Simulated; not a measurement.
**BiTeBr (P3m1)**

The calculation used an electronic-structure code, DFT PBEsol, scalar-relativistic, plane waves, PAW.

Settings: cutoff 420 eV, Γ-centred mesh 6×6×4 on the computed 3-atom cell, Gaussian smearing of 0.02 eV; no spin polarisation.

The structure is relaxed at this level of theory with its symmetry kept. Whether it is the stable form of this composition wasn't checked.

Space group P3m1 (No. 156). a = 4.265 Å, b = 4.265 Å, c = 6.546 Å, α = 90.00°, β = 90.00°, γ = 120.00°
| atom | site | symmetry | x | y | z |
| --- | --- | --- | --- | --- | --- |
| Bi | 1a | 3m. | 0.0000 | 0.0000 | 0.0060 |
| Te | 1b | 3m. | 0.3333 | 0.6667 | 0.2715 |
| Br | 1c | 3m. | 0.6667 | 0.3333 | 0.7225 |

```
Space group                                                                                                                                 : P3m1 (No. 156)
Volume per atom                                                                                                                             : 34.37 Å³
Formation energy from the elements' standard states (Br, Hg as crystals; uncorrected)                                                       : -0.471 eV/atom
Kohn–Sham band gap                                                                                                                          : 1.08 eV, indirect from (-0.047, 0.023, -0.500) to A
Löwdin character of the top 1 eV of the valence band                                                                                        : Te 5p 52 %, Br 4p 29 %, Bi 6p 11 %
Löwdin character of the lowest 1 eV of the conduction band                                                                                  : Bi 6p 59 %, Te 5p 22 %, Br 4p 7 %, unprojected 4 %
Electron masses at the edge by Cartesian direction of the standard setting (m_e; degenerate bands sorted by energy; no spin-orbit coupling) : x: 0.13; y: 0.13; z: 0.49
Hole masses at the edge by Cartesian direction of the standard setting (m_e; degenerate bands sorted by energy; no spin-orbit coupling)     : x: 0.45; y: 2.7; z: 0.54
Bader charges (e)                                                                                                                           : Bi (1 in the cell) 0.89, Te (1 in the cell) -0.34, Br (1 in the cell) -0.55
```

Spin-orbit coupling is left out, which matters for the bands of heavy elements.

Run times: 14 of the runs behind this (inputs of 2 to 4 atoms) took 2.4 to 54 s of wall time each (median 22 s), on 1 to 4 threads of various Arm Neoverse and Intel Xeon processors (where recorded). Among them: PBEsol fixed-volume relaxation (7 runs), 15 to 47 s each on one thread; PBEsol cell relaxation, 33 s on one thread; PBEsol single point, 54 s on one thread. Launch command of the longest: `dft run input.yaml --threads 1 --pin off --max-ram 2560MiB --backend cpu --events-out ev --progress --plain --runs-dir out`. The times give a sense of scale, and aren't a controlled comparison. Some hosts were shared, so the times are rough. The program was a development build.
